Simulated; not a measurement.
Runs of the program on ZrB2. Symmetry: P6/mmm, No. 191, hexagonal system. The conventional cell has a = 3.170 Å, b = 3.170 Å, c = 3.533 Å, α = 90.00°, β = 90.00°, γ = 120.00°. Around Zr (site symmetry 6/mmm) lie 12 B at 2.54 Å. Around B (site symmetry -6m2) lie 3 B at 1.83 Å.

```tsv
level	cutoff (eV)	pressure (GPa)
LDA	258	-8.8
PBEsol	255	(a)
PBE	255	0.8
r2SCAN	255	0.8
```

Alike in all rows: task band structure; potentials or basis all-electron LAPW, scalar-relativistic; no spin polarisation; cell as given; k mesh 10 × 10 × 8; smearing fermi-dirac 0.05 eV; basis error allowed 0.002 eV/atom.

**Question.** Estimate the missing entries.

**Answer.** (a) -4.1.

Cost: 4 timed runs behind this (inputs of 3 atoms) needed 2.6 to 2.9 s of wall time each, on 2 threads of AMD EPYC 9R45 (Zen 5). The hosts were shared with other jobs. The program was a development build.
